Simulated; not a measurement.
Property card for Ba$_{2}$ZrO$_{4}$

Theory: DFT PBE, scalar-relativistic, plane waves, PAW.

Settings: cutoff 420 eV, Γ-centred mesh 8×8×8 on the computed 7-atom cell, Gaussian smearing of 0.02 eV; no spin polarisation.

The structure is relaxed at this level of theory with its symmetry kept, and needn't be the ground state of this composition.

```
Ba Zr O
1.0
    -2.11103    2.11103    6.75406
     2.11103   -2.11103    6.75406
     2.11103    2.11103   -6.75406
Ba Zr O
2 1 4
Direct
  0.35270 0.35270 0.00000
  0.64730 0.64730 0.00000
  0.00000 0.00000 0.00000
  0.15755 0.15755 0.00000
  0.84245 0.84245 0.00000
  0.50000 0.00000 0.50000
  0.00000 0.50000 0.50000
```

```json
{"Space group": "I4/mmm (No. 139)", "Volume per atom": "17.20 Å³", "Formation energy from the elements' standard states (uncorrected)": "-3.089 eV/atom", "Kohn–Sham band gap": "3.08 eV", "Orbital (Löwdin) character of the top 1 eV of the valence band": "O 2p 92 %", "Bader charge by site (e)": "Ba (2 in the cell) 1.50, Zr (1 in the cell) 2.52, O (2 in the cell) -1.39, O (2 in the cell) -1.36"}
```

Spin-orbit coupling is left out, which matters for the bands of heavy elements.

It was relaxed from a cell as deposited in COD. Kohn–Sham gaps at this level usually fall short of measured ones.

Wall times with 7 atoms in the input, where recorded: PBE cell relaxation, 2.4 min; PBE single point, 3.4 min. They ran on one thread of Intel Xeon Platinum 8259CL (Skylake/Cascade Lake). This isn't a like-for-like benchmark. The hosts were shared, so the times are rough. The program was a development build.
